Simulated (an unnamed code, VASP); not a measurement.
## CaI2: VASP beside the unnamed code

One calculation is typed for both programs; each brings its own data sets. How far apart do they land? The cell is taken from a series of runs on this material, whose earlier steps may have relaxed, scaled, displaced or heated it; both programs get it as it stands.

Main program and level: unnamed code; plane waves, with VASP 6.6.1 beside it; PBE0.

## (1) Set-up

The structure is trigonal, space group P-3m1 (No. 164). The conventional cell has a = 4.529 Å, b = 4.529 Å, c = 7.210 Å, α = 90.00°, β = 90.00°, γ = 120.00°. Ca has 6 I at 3.13 Å nearest. Nearest to I lie 3 Ca at 3.13 Å. Farther neighbours and most contacts between anions are not listed.

Structure file:

```xyz
3
Lattice="4.5290 0.0000 0.0000 -2.2645 3.9222 0.0000 0.0000 0.0000 7.2098" Properties=species:S:1:pos:R:3 pbc="T T T"
Ca    0.0000    0.0000    0.0000
I     0.0000    2.6148    1.7188
I     2.2645    1.3074    5.4911
```

## (2) VASP: single point, PBE0

With cell and atoms fixed, the geometry can't cause a difference; cores, projectors, grids and the points listed under the comparison can.

Lines of VASP's logs that name or quote its potential files are left out.

The run reads the wave functions of an earlier VASP run, which isn't shown here.

INCAR reads:

```
SYSTEM = CaI2
PREC = Accurate
ENCUT = 400
EDIFF = 1E-06
NELM = 100
ISMEAR = 0
SIGMA = 0.01
LREAL = .FALSE.
ALGO = Normal
LHFCALC = .TRUE.
AEXX = 0.25
GGA = PE
LASPH = .TRUE.
NBANDS = 18
PRECFOCK = Fast
LORBIT = 11
LWAVE = .FALSE.
LCHARG = .FALSE.
KPAR = 4
NCORE = 2
ISIF = 2
```

POSCAR reads:

```
CaI2
1.0
    4.5289655350      0.0000000000      0.0000000000
   -2.2644827675      3.9221992062      0.0000000000
    0.0000000000      0.0000000000      7.2098299600
Ca I
1 2
Direct
    0.0000000000      0.0000000000      0.0000000000
    0.3333333333      0.6666666667      0.2383938290
    0.6666666667      0.3333333333      0.7616061710
```

KPOINTS reads:

```
Automatic mesh
0
Gamma
4 4 2
0 0 0
```

PAW data sets: Ca_sv and I (PBE family, release 64).

Command:

```sh
> mpirun -np 8 vasp_std
```

Numbers of over 12 decimals in the logs are rounded to 6 here.

Log:

```text
[banner, memory and clock lines left out]
running    8 mpi-ranks, on    1 nodes
 distrk:  each k-point on    2 cores,    4 groups
 distr:  one band on    2 cores,    1 groups

 POSCAR found type information on POSCAR CaI
 POSCAR found :  2 types and       3 ions
 LDA part: xc-table for (Slater+PW92), standard interpolation
 found WAVECAR, reading the header
 POSCAR, INCAR and KPOINTS ok, starting setup
 FFT: planning ... GRIDC
 FFT: planning ... GRID_SOFT
 FFT: planning ... GRID
 reading WAVECAR
 the WAVECAR file was read successfully
 initial charge from wavefunction
 entering main loop
       N       E                     dE             d eps       ncg     rms          rms(c)
DAV:   1    -0.120262693856E+02   -0.12026E+02   -0.79489E-01   362   0.568E+00    0.540E+00
DAV:   2    -0.120331605131E+02   -0.68911E-02   -0.35218E-02   408   0.126E+00    0.341E+00
DAV:   3    -0.120299694939E+02    0.31910E-02   -0.35486E-03   398   0.446E-01    0.202E+00
DAV:   4    -0.120290276570E+02    0.94184E-03   -0.14696E-03   390   0.253E-01    0.118E+00
DAV:   5    -0.120287946007E+02    0.23306E-03   -0.43075E-04   406   0.123E-01    0.686E-01
DAV:   6    -0.120287210717E+02    0.73529E-04   -0.11419E-04   410   0.561E-02    0.396E-01
DAV:   7    -0.120286976448E+02    0.23427E-04   -0.28981E-05   424   0.284E-02    0.227E-01
DAV:   8    -0.120286915156E+02    0.61292E-05   -0.86671E-06   402   0.166E-02    0.130E-01
DAV:   9    -0.120286904923E+02    0.10233E-05   -0.24342E-06   386   0.961E-03    0.746E-02
DAV:  10    -0.120286906950E+02   -0.20267E-06   -0.65571E-07   280   0.580E-03
   1 F= -.12028691E+02 E0= -.12028691E+02  d E =-.103746E-22
```

Parts of OUTCAR (step 2):

```text
ion  position               nearest neighbor table
   1  0.000  0.000  0.000-   2 3.13   3 3.13   3 3.13   2 3.13   3 3.13   2 3.13
   2  0.333  0.667  0.238-   1 3.13   1 3.13   1 3.13
   3  0.667  0.333  0.762-   1 3.13   1 3.13   1 3.13

  LATTYP: Found a hexagonal cell.
 ALAT       =     4.5289655350
 C/A-ratio  =     1.5919374754

 Subroutine GETGRP returns: Found 12 space group operations
 (whereof 12 operations were pure point group operations)

The static configuration has the point symmetry D_3d.

 Found      8 irreducible k-points:

   k-points           NKPTS =      8   k-points in BZ     NKDIM =     32   number of bands    NBANDS=     18

   dimension x,y,z NGX =    30 NGY =   30 NGZ =   48
   dimension x,y,z NGXF=    60 NGYF=   60 NGZF=   96

   ENCUT  =  400.0 eV  29.40 Ry    5.42 a.u.   7.39  7.39 11.76*2*pi/ulx,y,z

   NELECT =      24.0000    total number of electrons

 k-points in reciprocal lattice and weights: Automatic mesh
   0.00000000  0.00000000  0.00000000       0.031
   0.25000000 -0.00000000  0.00000000       0.188
   0.50000000 -0.00000000  0.00000000       0.094
   0.25000000  0.25000000  0.00000000       0.188
   0.00000000  0.00000000  0.50000000       0.031
   0.25000000 -0.00000000  0.50000000       0.188
   0.50000000 -0.00000000  0.50000000       0.094
   0.25000000  0.25000000  0.50000000       0.188

  exchange ACFDT corr.  =         0.00000000  see jH, gK, PRB 81, 115126

 average (electrostatic) potential at core
       1 -42.4598       2 -89.3052       3 -89.3052

 E-fermi :   0.0208

 k-point     1 :       0.0000    0.0000    0.0000
  band No.  band energies     occupation
    ...
      8      -1.0574      2.00000
      9      -1.0574      2.00000
     10      -0.2536      2.00000
     11      -0.2536      2.00000
     12      -0.0457      2.00000
     13       5.9003      0.00000
     14       6.5366      0.00000
     15       6.5366      0.00000
     16       6.8508      0.00000
     17       6.8907      0.00000
    ...

 k-point     2 :       0.2500   -0.0000    0.0000
  band No.  band energies     occupation
    ...
      8      -1.7409      2.00000
      9      -1.3746      2.00000
     10      -1.1123      2.00000
     11      -0.5844      2.00000
     12      -0.3033      2.00000
     13       5.9096      0.00000
     14       6.9541      0.00000
     15       7.1214      0.00000
     16       7.4858      0.00000
     17       7.8951      0.00000
    ...

 k-point     3 :       0.5000   -0.0000    0.0000
  band No.  band energies     occupation
    ...
      8      -2.0310      2.00000
      9      -1.3338      2.00000
     10      -1.1310      2.00000
     11      -0.9914      2.00000
     12      -0.9111      2.00000
     13       5.4899      0.00000
     14       7.2330      0.00000
     15       7.5846      0.00000
     16       7.7225      0.00000
     17       8.2774      0.00000
    ...

  Total        0.3430904      0.3430904      0.5370614      0.0000000      0.0000000     -0.0000000
  in kB        4.2920571      4.2920571      6.7186317      0.0000000      0.0000000     -0.0000000
  external PRESSURE =       5.1009153 kB  Pullay stress =       0.0000000 kB

  energy-cutoff  :      400.00
  volume of cell :      128.07
      direct lattice vectors                 reciprocal lattice vectors
     4.528965535  0.000000000  0.000000000     0.220800974  0.127479502  0.000000000
    -2.264482768  3.922199206  0.000000000     0.000000000  0.254959003  0.000000000
     0.000000000  0.000000000  7.209829960     0.000000000  0.000000000  0.138699526

 POSITION                                       TOTAL-FORCE (eV/Angst)
 -----------------------------------------------------------------------------------
      0.00000      0.00000      0.00000         0.000000     -0.000000      0.000000
     -0.00000      2.61480      1.71878        -0.000000     -0.000000      0.113064
      2.26448      1.30740      5.49105         0.000000      0.000000     -0.113064
 -----------------------------------------------------------------------------------
    total drift:                                0.000000     -0.000000     -0.000000

  FREE ENERGIE OF THE ION-ELECTRON SYSTEM (eV)
  ---------------------------------------------------
  free  energy   TOTEN  =       -12.0286906950 eV

  energy  without entropy=      -12.0286906950  energy(sigma->0) =      -12.02869069

 total charge
# of ion       s       p       d       tot
------------------------------------------
    1        2.027   5.853   0.177   8.056
    2        1.496   2.930   0.007   4.434
    3        1.496   2.930   0.007   4.434
--------------------------------------------------
tot          5.019  11.713   0.191  16.924

[... 3 further parts left out ...]
```

The k-mesh is coarse for unscreened exact exchange, which converges slowly with it.

## (3) the unnamed code: single point, PBE0

The unnamed code runs on its default PAW (the set named soft_2) files.

The same cell, functional and mesh now go to the unnamed code, which takes its cutoff from its data sets.

input.yaml reads:

```yaml
crystal:
  lattice:
    - [4.528965535, 0.0, 0.0]
    - [-2.2644827675, 3.9221992062, 0.0]
    - [0.0, 0.0, 7.20982996]
  atoms:
    - { symbol: Ca, position: [0.0, 0.0, 0.0] }
    - { symbol: I, position: [0.3333333333, 0.6666666667, 0.238393829] }
    - { symbol: I, position: [0.6666666667, 0.3333333333, 0.761606171] }
kpoints:
  mp_grid: { grid: [4, 4, 2] }
scf:
  occupations: { method: fixed }
hamiltonian:
  xc: pbe0
output:
  efg: { quadrupole_moments_barn: { Ca: -0.0408, I: -0.68822 } }
```

Command:

```sh
> dft run input.yaml --threads 4 --pin off --max-ram 24576MiB --backend cpu --events-out ev --progress --plain --runs-dir out
```

Log:

```text
I: output.efg is read without spin–orbit coupling, which moves field gradients at and beside such atoms by some per cent and up to a factor of two; PAW files take it under magnetization.noncollinear and magnetization.spin_orbit
Engine: dft, aarch64-unknown-linux-gnu
Pseudopotentials: kind: paw
Pseudopotential: Ca, paw, valence charge 10, recommended cutoff 420 eV (normal), Ca.paw
Pseudopotential: I, paw, valence charge 17, recommended cutoff 420 eV (normal), I.paw
Functional definition: PBE0
  parameter a = 0.25
  parameter kappa = 0.804
  parameter beta = 0.066725
  exchange = (1 - a)*pbe_x(kappa = kappa, mu = beta*pi^2/3) + a*exact_x
  correlation = pbe_c(beta = beta)
davidson cushion auto → on  (no smearing: the cushion is to keep the highest requested band from converging to the state above it; pin scf.eigensolver.cushion to override)
Crystal: 3 atoms, lattice volume = 128.072 Å³
Basis set: ecut = 420 eV, 2503 PW (Γ)
Bands: 27, of which v1, the nominal top of the filled ones, is band 22 counted from 1 (21 counted from 0)
Symmetry: 12 space group operations
Space group: P-3m1 (ITA 164), of the structure as read, at distance tolerance 5.0e-5 Å
k-points: 8 of 32
Non-local potential: Ca, projectors of the file, l = 0: 3, l = 1: 2, l = 2: 2
Non-local potential: I, projectors of the file, l = 0: 2, l = 1: 2, l = 2: 2, l = 3: 2
PAW form: soft (Blöchl's): semilocal exchange-correlation on the pseudo side does not see the compensation charge
PAW frozen core: Ca, regenerated for the run's functional, and the local potential with it (the file was generated under x = pbe(κ = 0.804, μ = 0.219515), c = pbe(β = 0.066725))
PAW frozen core: I, regenerated for the run's functional, and the local potential with it (the file was generated under x = pbe(κ = 0.804, μ = 0.219515), c = pbe(β = 0.066725))
PAW one-centre angular grid: Ca, 110 points (default); XC on 64 Gauss nodes
PAW one-centre angular grid: I, 590 points (default); XC on 64 Gauss nodes
Initial density: superposition of atomic densities (neutral atoms: chi_scale 0, normalization atom), corrected by the library's trained network
Initial wavefunctions: pseudopotential atomic-orbital guess
Functional: x = pbe(κ = 0.804, μ = 0.219515), c = pbe(β = 0.066725), warm-up for x = 0.75 pbe(κ = 0.804, μ = 0.219515) + 0.25 exact, c = pbe(β = 0.066725)
SCF iter   1: F=—  HF=-16847.603934 eV  |F-HF|=—  |Δ(HF+E_count)|=         —  Δρ=5.13e-4  dr2=3.38e-4  ethr=1.77e-3  ⟨swp⟩=2.0  Hψ=1574  notcnv=0
preconditioner: auto → none  [insulator: Δε(μ)=3.678 eV  Ē_g=8.774 eV  n_scr=22 (ndim 8)  ℏωp=13.1 eV  f_vac=0.167]
iter 2 solved again at ethr=6.77e-8 eV; its pass at ethr=7.69e-7 eV (dr2=2.98e-5 eV) is discarded
SCF iter   2: F=-16847.604291 eV  HF=-16847.604194 eV  |F-HF|=9.68e-5  |Δ(HF+E_count)|=   2.60e-4  Δρ=2.16e-4  dr2=2.96e-5  ethr=6.77e-8  ⟨swp⟩=2.0  Hψ=1244  notcnv=0
SCF 1 stopped early in 2 iterations: F = -16847.604291 eV  dr2 = 2.96e-5
  greatest PAW one-centre occupation: 0.999 electrons in one spin orbital (limit 2), on the I atom at site 2 (counted from 0), in its partial waves of l = 2
Initial density: handed on by an earlier stage of this run
Initial wavefunctions: those handed on with the density
Functional: x = 0.75 pbe(κ = 0.804, μ = 0.219515) + 0.25 exact, c = pbe(β = 0.066725)
Frozen-core exchange: fock
SCF iter   1: F=—  HF=-16856.546841 eV  |F-HF|=—  |Δ(HF+E_count)|=         —  Δρ=2.35e-3  dr2=2.11e-2  ethr=6.74e-7  ⟨swp⟩=10.4  Hψ=1189  notcnv=0
preconditioner: auto → none  [insulator: Δε(μ)=5.608 eV  Ē_g=11.339 eV  n_scr=22 (ndim 8)  ℏωp=13.1 eV  f_vac=0.167]
SCF iter   2: F=—  HF=-16856.539534 eV  |F-HF|=—  |Δ(HF+E_count)|=   7.31e-3  Δρ=1.10e-3  dr2=3.76e-3  ethr=6.74e-7  ⟨swp⟩=6.0  Hψ=903  notcnv=0
SCF iter   3: F=—  HF=-16856.548645 eV  |F-HF|=—  |Δ(HF+E_count)|=   9.11e-3  Δρ=6.98e-4  dr2=8.27e-4  ethr=6.74e-7  ⟨swp⟩=5.8  Hψ=922  notcnv=0  defer=5
SCF iter   4: F=—  HF=-16856.548453 eV  |F-HF|=—  |Δ(HF+E_count)|=   1.92e-4  Δρ=3.21e-4  dr2=1.40e-4  ethr=6.74e-7  ⟨swp⟩=4.9  Hψ=625  notcnv=0
SCF iter   5: F=—  HF=-16856.548793 eV  |F-HF|=—  |Δ(HF+E_count)|=   3.40e-4  Δρ=9.26e-5  dr2=3.70e-5  ethr=2.09e-7  ⟨swp⟩=5.1  Hψ=652  notcnv=0  defer=5
SCF iter   6: F=-16856.548784 eV  HF=-16856.548784 eV  |F-HF|=2.77e-7  |Δ(HF+E_count)|=   9.49e-6  Δρ=2.18e-5  dr2=4.66e-6  ethr=7.45e-8  ⟨swp⟩=4.2  Hψ=588  notcnv=0
SCF 2 stopped early in 6 iterations: F = -16856.548784 eV  dr2 = 4.66e-6
hybrid outer 1: dexx = +1.160e-2 eV, tail = 2.59e-5 eV
Frozen-core exchange: fock
SCF iter   1: F=—  HF=-16856.548721 eV  |F-HF|=—  |Δ(HF+E_count)|=         —  Δρ=3.21e-5  dr2=1.95e-6  ethr=2.94e-7  ⟨swp⟩=5.2  Hψ=598  notcnv=0
preconditioner: auto → none  [insulator: Δε(μ)=5.505 eV  Ē_g=11.181 eV  n_scr=22 (ndim 8)  ℏωp=13.1 eV  f_vac=0.167]
iter 2 solved again at ethr=2.20e-10 eV; its pass at ethr=4.06e-9 eV (dr2=9.66e-8 eV) is discarded
SCF iter   2: F=—  HF=-16856.548720 eV  |F-HF|=—  |Δ(HF+E_count)|=   5.69e-7  Δρ=1.11e-5  dr2=1.54e-7  ethr=2.20e-10  ⟨swp⟩=3.1  Hψ=1202  notcnv=0
SCF iter   3: F=-16856.548721 eV  HF=-16856.548721 eV  |F-HF|=3.70e-8  |Δ(HF+E_count)|=   4.93e-7  Δρ=6.30e-6  dr2=5.39e-8  ethr=2.20e-10  ⟨swp⟩=6.6  Hψ=708  notcnv=0  defer=12
SCF 3 converged in 3 iterations: F = -16856.548721 eV  dr2 = 5.39e-8
hybrid outer 2: dexx = +7.335e-7 eV, tail = 1.25e-7 eV, Δε = 2.94e-3 eV (about 2.49e-4 eV left of the loop's levels)
hybrid SCF converged: 2 outer / 9 inner (+2 warm-up), last move |dexx| = 7.33e-7 eV, tail = 1.25e-7 eV
Stability not checked: this state was not tested for a lower state beside it, because the functional holds exact exchange (a hybrid, or Hartree-Fock), whose exchange loop this test does not read (fock_operator; see scf.lower_state_search)
Free energy (F): -16856.548721 eV
Frozen-core exchange: fock
Harris-Foulkes:  -16856.548721 eV  (|F-HF|=3.70e-8)
Internal energy: -16856.548721 eV  (E = F + TS)
E sigma→0 (E₀):  -16856.548721 eV
Fermi energy:    2.500400 eV
--- Per-component energies (eV) ---
  E_band       = -1088.926197
  E_kinetic    = 654.605461
  E_local      = -5348.134883  (includes V_loc(G=0)·N_el)
  E_nonlocal   = -117.973122
  E_hartree    = 2581.667643
  E_xc         = -303.360816
  E_vxc        = -330.581554  (∫ρ·V_xc dr)
  E_exx        = -147.400691  (= α·E_x^exact, valence–valence)
  E_paw        = -10443.569150  (= ΣΔE_a)
  E_vpaw       = -815.367404  (= ΣTr[D̂ρ^β])
  E_aug_tail   = -0.000018  (compensation charges beyond the density's cutoff)
  E_ewald      = -3731.539976
  E_core_change = -0.843171  (= ΣΔE_core)
  E_smearing   = -0.000000  (= −TS)
  E_closure    = -0.000000  (closes the sum)
  Σ components = -16856.548721   (vs F -16856.548721, Δ=0.00e0)
--- PAW observables at the nuclei: V_zz in 10²¹ V/m², potentials from the cell's mean, atoms counted from 1 ---
  atom   1  Ca V_zz =    +0.479237   η = 0.0000   by run symmetry: allowed   C_q = -0.4728 MHz
            electrostatic potential = -2210.676148 V   contact ρ = none
  atom   2  I  V_zz =    -3.687834   η = 0.0000   by run symmetry: allowed   C_q = +61.3696 MHz
            electrostatic potential = -8885.464469 V   contact ρ = none
  atom   3  I  V_zz =    -3.687834   η = 0.0000   by run symmetry: allowed   C_q = +61.3696 MHz
            electrostatic potential = -8885.464469 V   contact ρ = none
--- Band table (eV; the first three rows and the last of 8) ---
  k-point 0: bands = [... 18 lower, 1.4843, 2.2911, 2.2911, 2.5004, 8.4439]
  k-point 1: bands = [... 18 lower, 1.5447, 1.5447, 2.2079, 2.2079, 8.8086]
  k-point 2: bands = [... 18 lower, 1.1653, 1.4284, 1.9589, 2.2405, 8.4256]
  k-point 7: bands = [... 18 lower, 0.9036, 1.2669, 1.6701, 1.8539, 9.0114]
  guard bands above this table: 4 of the run's 27 bands. The solve was not asked for them (output.publish_guard_bands: true or output.eigenvalues: true publishes all)
```

Elapsed: 7.7 s, on 4 threads of Arm Neoverse V1, shared host; peak memory 1.3 GiB.

In the SCF lines HF is the Harris–Foulkes energy and dr2 the Hartree energy of the density residual, in eV; the loop may stop once dr2 is under the threshold and the program's other checks hold. Hψ counts applications of the Hamiltonian.

## (4) Differences

Known differences besides the potentials themselves: exact exchange at q = 0 is treated differently, which shows on coarse meshes; VASP keeps PBE cores, the unnamed code makes them for the functional; fixed occupations in the unnamed code, narrow Gaussian smearing in VASP; the data sets hold 44 valence electrons in the unnamed code (on its default PAW (the set named soft_2) files) and 24 in VASP; the cutoff is 420 eV in the unnamed code and 400 eV in VASP; VASP takes a coarser grid for exact exchange (PRECFOCK = Fast). Total energies have different zeros and are not compared.

Compared:

| quantity | unnamed code | VASP | difference |
| --- | --- | --- | --- |
| gap on the k mesh (eV) | 5.504 | 5.536 | -0.031 |

A gap on the mesh is an upper bound, since the band edges may lie between its points.

## (5) Results

- difference in gap on the k mesh (single point, PBE0): -0.031 eV

**Reading.** The difference in gap on the k mesh is -0.031 eV (single point, PBE0), within the 0.08 eV picked in this series as the mark of a large difference. The data sets hold unlike numbers of valence electrons (44 in the unnamed code and 24 in VASP), so part of the differences may come from the potentials. Such differences can come from data sets, numerical settings and the points named under the comparisons, not from the functional's error against experiment.

[Lines on the potential files, build, host, timing and source positions are cut from VASP's logs without a mark.]

[Logs are printed without paths, hosts, clocks, repeated set-up lines and the standing remarks that a program may print on its own settings, such as how far it seeks lower states.]

[Hosts, paths, dates, database ids (printed as entryN), source tags and the programs' standing remarks are cut or masked in the printed files.]

[VASP runs that did not converge can be left out without a line of their own.]
